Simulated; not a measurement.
**CsCl: two-dimensional strain map**

Method: DFT PBE, scalar-relativistic, plane waves, PAW. Settings: plane waves to 420 eV, k-mesh 6×6×6 (Γ-centred), Gaussian smearing 0.05 eV. No spin polarisation. Energies are free energies at this smearing, counted from the undisturbed cell; pressure is positive in compression.

Zero of the scan (as given, not relaxed at this level; it stands at 1.0 GPa):

```yaml
crystal:
  lattice:
    - [4.12300, 0.00000, 0.00000]
    - [0.00000, 4.12300, 0.00000]
    - [0.00000, 0.00000, 4.12300]
  atoms:
    - { symbol: Cs, position: [0.00000, 0.00000, 0.00000] }
    - { symbol: Cl, position: [0.50000, 0.50000, 0.50000] }
```

The cell is strained by p along both x and y and by q along z, fractional coordinates fixed. Points are written (p, q).

Energy above the undisturbed cell in meV/atom (a dash: not computed):

```
 p \ q  -0.050  -0.025  0.000  0.025  0.050
-0.050    89.0    66.6   51.1   41.8   38.3
-0.025    46.7    29.1   17.8   12.2   11.7
 0.000       ?     8.2    0.0   -3.0   -1.2
 0.025    12.7     1.1   -4.9      ?   -2.8
 0.050       ?     5.5    0.9    1.0      ?
```

(1) Fill in the withheld energies.

Results:

(1) (0.000, -0.050): 22.3; (0.025, 0.025): -6.0; (0.050, -0.050): 15.4; (0.050, 0.050): 5.1.

Run times: 25 of the runs behind this (PBE single point; inputs of 2 atoms) took 1.3 to 3 s of wall time each (median 2.2 s), on one thread of Arm Neoverse V1. Launch command: `dft run input.yaml --threads 1 --pin off --max-ram 2560MiB --backend cpu --events-out ev --progress --plain --runs-dir out`. The hosts were shared, so the times are rough. The program was a development build.
